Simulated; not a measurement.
**BiSe: an elastic constant from a strain scan**

These are results of DFT PBE, scalar-relativistic, plane waves, PAW, not measurements. The runs took a 420 eV cutoff, a Γ-centred 18×18×18 mesh and Gaussian smearing (0.15 eV). Spin–orbit coupling is left out, which can shift energies with elements as heavy as these. No spin polarisation. Energies are free energies at this smearing, counted from the undisturbed cell; pressure is positive in compression.

Zero of the scan (relaxed at this level; with this scan's settings it stands at 0.1 GPa; it needn't be the usual structure):

```xyz
2
Lattice="0.0000 3.0801 3.0801 3.0801 0.0000 3.0801 3.0801 3.0801 0.0000" Properties=species:S:1:pos:R:3 pbc="T T T"
Bi    0.0000    0.0000    0.0000
Se    3.0801    3.0801    3.0801
```

The cell is strained by ε times the Voigt pattern (1, 1, 0, 0, 0, 0) (xx, yy, zz, yz, xz, xy; engineering shear) with fractional coordinates fixed. The cell holds 2 atoms in V0 = 58.44 Å³. The stress column is τ = (1/V0) dE/dε, got from the stress tensor σ (compression positive) at each point as −det(1 + εP) σ : P(1 + εP)⁻¹, with P the pattern as a tensor.

```csv
ε,ΔE (meV/atom),τ (GPa)
-0.0200,11.524,-6.322
-0.0150,6.517,-4.674
-0.0100,2.975,-3.107
0.0000,0.000,-0.205
0.0050,0.429,1.135
0.0150,4.793,3.605
0.0200,?,?
```

Q: Which combination of elastic constants does this scan measure, and how large is it?

A: For small ε, τ = τ0 + Kε with K = pᵀCp, which for this pattern is 2(C11 + C12) in the cubic axes. The parabola through τ at ε = -0.0100, 0 and 0.0050 has slope K = 275 GPa at zero. The energies per cell, E = NΔE, of the same two points give K = 2[E(ε₊)/ε₊ − E(ε₋)/ε₋]/[(ε₊ − ε₋)V0] = 280 GPa, in agreement.

Q: Predict the withheld row at ε = 0.0200 from the harmonic law, and compare.

A: ΔE = V0(τ0 ε + Kε²/2)/N = 9.296 meV/atom and τ = 5.30 GPa. The calculation gives 8.602 meV/atom and 4.74 GPa: the energy lies 7 % below the harmonic value, as bonds soften when stretched.

In a metal these slopes depend on the k mesh and the smearing.

Cost: 7 runs of about 1.9 core-minutes in all, on Intel Xeon Platinum 8488C (Sapphire Rapids) (shared hosts).